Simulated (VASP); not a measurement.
**HfSeS under changes of volume**

One of the cells (25.355 Å³/atom); the others are scaled copies at fixed shape and fractional positions:

```
Hf Se S
1.0
     3.72656    0.00000    0.00000
    -1.86328    3.22729    0.00000
     0.00000    0.00000    6.32477
Hf Se S
1 1 1
Cartesian
  0.0000 0.0000 6.2496
  0.0000 2.1515 1.5337
  1.8633 1.0758 4.8662
```

The cell comes from a database or a generator and needn't be the stable form of this composition.

| Item | Value |
| --- | --- |
| Program | VASP 6.6.1 |
| Functional | PBE |
| Potentials or basis | VASP PAW PBE potentials, release 64 (Hf_pv, Se, S) |
| Cutoff | 520 eV |
| k mesh | 8 × 8 × 5 |
| Occupations | fermi-dirac, width 0.05 eV |
| Spin | no spin polarisation |

| volume (Å³/atom) | energy over the lowest point (meV/atom) | pressure (GPa) | gap on the mesh (eV) | largest force (eV/Å) |
| --- | --- | --- | --- | --- |
| 23.367 | ? | ? | ? | ? |
| 23.864 | 22.40 | 5.3 | 0.74 | 0.790 |
| 24.361 | 9.01 | 3.3 | 0.78 | 0.517 |
| 25.355 | 0.00 | -0.3 | 0.84 | 0.095 |
| 25.853 | 3.27 | -1.8 | 0.87 | 0.276 |
| 26.350 | 11.07 | -3.2 | 0.89 | 0.470 |

Task: What does the run at 23.367 Å³/atom give?

Result: Energy over the lowest point 42.55 meV/atom; pressure 7.6 GPa; gap on the mesh 0.70 eV; largest force 1.084 eV/Å.

Worked out: A Birch-Murnaghan fit of order 3 (a polynomial in V^(-2/3)) to the other rows has its minimum at 25.27 Å³/atom with B0 = V·E''(V) = 83 GPa and B' = 4.1 at fixed shape and positions, which overstates the stiffness. It gives 42.56 meV/atom at 23.367 Å³/atom, against the run's 42.55, and -dE/dV = 7.7 GPa, against 7.6. A straight line through the other rows of the gap, of slope 1.52 eV per unit of ln V, extrapolates to 0.71 eV, against the run's 0.70.

Energies are extrapolated to zero smearing.

Caveats: spin-orbit coupling is left out, which moves the levels of the heavy elements; an odd mesh through Γ misses points on the zone boundary, where band edges often lie; this functional lacks dispersion, which binds the layers, so the pressure and a relaxed spacing across them are unreliable; forces of over 1 eV/Å show positions far from the minimum, so gaps and moduli don't describe the material at rest (some runs).

Cost: 5 timed runs behind this (PBE equation of state; inputs of 3 atoms) took 27 to 33 s of wall time each (median 30 s), on one MPI rank of AMD EPYC 9R45 (Zen 5). Launch command: `mpirun -np 1 vasp_std > vasp.out`. The hosts were shared with other jobs.
